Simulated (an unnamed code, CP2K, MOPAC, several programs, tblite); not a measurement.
# In2Se3 from cheap methods to r2SCAN

In2Se3 is computed with 8 methods of unlike cost, up to r2SCAN.

Program: MOPAC, tblite, CP2K, the unnamed code (versions at each run). Level of theory: no spin polarisation, static lattice; gaps from single points on the cell relaxed beforehand with r²SCAN+rVV10. These are calculated values, not measurements.

## Step 1: Starting point

The structure is trigonal, space group P-3m1 (No. 164). The conventional cell has a = 3.958 Å, b = 3.958 Å, c = 9.538 Å, α = 90.00°, β = 90.00°, γ = 120.00°. In (site symmetry 3m) is surrounded by 6 Se at 2.64 to 2.95 Å. Se (site symmetry -3m) has 6 In at 2.95 Å in its first shell of neighbours. Around Se (site symmetry 3m) lie 3 In at 2.64 Å.

The space group P-3m1 holds at a tolerance of 0.01 Å; at 0.001 Å the coordinates give P-1. 

Coordinates:

```
In Se
1.0
     3.95784    0.00086   -0.00312
     1.97806    3.42818   -0.00624
     0.00898    0.01538    9.53830
In Se
2 3
Cartesian
  1.9861 1.1557 7.6771
  3.9588 2.2887 1.8519
  0.0000 0.0000 0.0000
  1.9812 1.1474 3.1825
  3.9637 2.2970 6.3465
```

The structure type (database structure) is imposed and need not be the compound's stable one.

**Question.** The methods are PM6, PM7, GFN2-xTB (tblite), PBE/DZVP, PBE/SZV, coarse PBE, PBE, r2SCAN. What gap does r2SCAN give on this cell, and which other methods (full PBE left aside) come nearest to r2SCAN and farthest in gap?

| quantity | value |
| --- | --- |
| r2SCAN | gap 0.31 eV |
| gap: nearest and farthest of the other methods | GFN2-xTB (tblite) (-0.09 eV), PM7 (+4.30 eV) |

Among the 6 methods compared for the gap (full PBE left aside), GFN2-xTB (tblite) is nearest to r2SCAN and PM7 farthest. A minimal basis or a coarse cutoff and mesh shifts results by its own error, so closeness to r2SCAN can be chance. Cluster runs see only the k-points that fold onto the zone centre, so their gaps can miss the band edges. No r2SCAN modulus is at hand, so moduli aren't ranked. CPU times: 4.1 min (r2SCAN). PBE/DZVP disagrees with r2SCAN even on whether there is a gap. r2SCAN is a yardstick, not the truth: it usually gives gaps below the measured ones. Spin-orbit coupling is left out throughout, and with elements this heavy it can close so small a gap.

Hardware used for the timed runs behind this: 1 to 2 threads of Arm Neoverse V1. The hosts were shared, and the unnamed code was a development build.
